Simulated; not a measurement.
**Exchange couplings of GdPd (Cmcm)**

```yaml
crystal:
  lattice:
    - [1.86800, -5.27500, 0.00000]
    - [1.86800, 5.27500, 0.00000]
    - [0.00000, 0.00000, 4.54800]
  atoms:
    - { symbol: Gd, position: [0.86000, 0.14000, 0.25000] }
    - { symbol: Gd, position: [0.14000, 0.86000, 0.75000] }
    - { symbol: Pd, position: [0.58500, 0.41500, 0.25000] }
    - { symbol: Pd, position: [0.41500, 0.58500, 0.75000] }
```

Geometry: a structure as deposited in COD; nothing is relaxed.

Settings: PBE, 8×8×6 k mesh, Fermi–Dirac smearing of 0.05 eV. PAW means the program on its default frozen-core files. Site moments are integrated in spheres about the atoms. Start moments (μB): Gd1 7, Gd2 -7.

Site moments (μB): Gd1 6.96, Gd2 -6.96, Pd3 0.00, Pd4 0.00. Cell moment 0.00 μB.

Couplings come from the force theorem (directions of the magnetic atoms constrained, all else relaxed) on a 8×8×6 mesh, with E = −Σ J e_i·e_j over ordered pairs of unit vectors, so positive J favours parallel moments.

```csv
pair,count,J PAW (meV)
Gd1–Gd at 3.73 Å,2,-1.05
Gd1–Gd at 3.74 Å,2,-0.80
Gd1–Gd at 3.75 Å,4,-0.17
Gd1–Gd at 4.55 Å,2,-0.32
Gd1–Gd at 5.28 Å,4,+0.45
Gd1–Gd at 5.60 Å,4,+0.26
Gd1–Gd at 5.89 Å,4,+0.05
Gd1–Gd at 6.48 Å,4,-0.04
Gd1–Gd at 7.21 Å,8,+0.12
Gd1–Gd at 7.43 Å,2,+0.37
Gd1–Gd at 7.44 Å,4,+0.06
Gd1–Gd at 7.47 Å,2,+0.10
```

The program reports that this state isn't the lowest of its own couplings. The gain of the softest rotation is smaller than what its band sum leaves out of a whole turn, though, so more bands could change its sign.

The couplings come from one mesh, and their convergence in k wasn't tested.

Without U a semilocal functional puts the f levels too near the Fermi level, which can change moments and the order of magnetic states; site and cell moments are spin moments. The runs typed with the search for lower states off end where their start leads. Spin–orbit coupling is left out although heavy atoms are present. With open f shells a run can end in a state that isn't the lowest. The magnetic state is the one that this cell and start allow. It needn't be the compound's measured order, which may need a larger cell or be absent.

Run time: the run behind this (4 atoms in its input) took 12 min of wall time on 2 threads of Intel Xeon Platinum 8488C (Sapphire Rapids), with a peak memory of 3.1 GiB. Command: `dft run input.yaml --threads 2 --pin off --max-ram 6144MiB --backend cpu --events-out ev --progress --plain --runs-dir out`. The host was shared with other jobs. The program was a development build.
